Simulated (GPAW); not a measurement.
CdO2: single point with RPBE

The system is CdO2.

```
Cd O
1.0
     3.47623    0.00000    0.00000
    -1.73811    3.01050    0.00000
     0.00000    0.00000    4.14808
Cd O
1 2
Cartesian
  0.0000 0.0000 0.0000
  0.0000 2.0070 1.0130
  1.7381 1.0035 3.1350
```

The cell comes from a database or a generator and needn't be the stable form of this composition.

* Program: GPAW 26.7.0
* Task: single point
* Functional: RPBE
* Potentials or basis: the program's PAW data sets (release 1.2.1) made for this functional
* Cutoff: 800 eV
* Basis: pw
* k mesh: 9 × 9 × 7
* Occupations: gaussian, width 0.02 eV
* Spin: no spin polarisation
* Maxiter: 150

```json
{"Pressure": "-2.3 GPa", "Band gap on the k mesh": "none (metal or under the smearing width)"}
```

Stress tensor (GPa, compression positive):
```
-2.20  0.00  0.00
 0.00 -2.20  0.00
 0.00  0.00 -2.51
```

Levels at points of the mesh, in eV from the Fermi level:
| k point | band 8 | band 9 | band 10 | band 11 | band 12 | band 13 | band 14 | band 15 | band 16 | band 17 |
| --- | --- | --- | --- | --- | --- | --- | --- | --- | --- | --- |
| (0.00, 0.00, 0.00) | -2.15 | -0.94 | -0.94 | -0.06 | -0.06 | 0.03 | 3.51 | 8.74 | 13.82 | 13.82 |

Run time: 68 s on 1 thread of Arm Neoverse V1, on a shared host, peak memory 0.23 GiB.
